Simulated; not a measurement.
Crystal: ScAs.

```
As Sc
1.0
     0.00000    2.73200    2.73200
     2.73200    0.00000    2.73200
     2.73200    2.73200    0.00000
As Sc
1 1
Direct
  0.50000 0.50000 0.50000
  0.00000 0.00000 0.00000
```

Program: an electronic-structure code. Alike in all runs: potentials or basis built-in PAW; no spin polarisation; cell as given; k mesh 4 × 4 × 4; smearing fermi-dirac 0.05 eV; the mesh is coarse, so values aren't converged. Hardware: 1 × NVIDIA H100 80GB HBM3 with 2 threads of AMD EPYC 7R13 Processor (Zen 3), on a shared host.

Task: Order these runs on this cell by their wall time, lowest first.
A. task single point; level B3LYP; cutoff (eV) 420
B. task band structure; level HSEsol; cutoff (eV) 420; points for each segment of the path 4
C. task single point; level r2SCANh; cutoff (eV) 500

Result: C (9.3 s), A (28 s), B (58 s).

Caveats: all runs use coarse meshes.
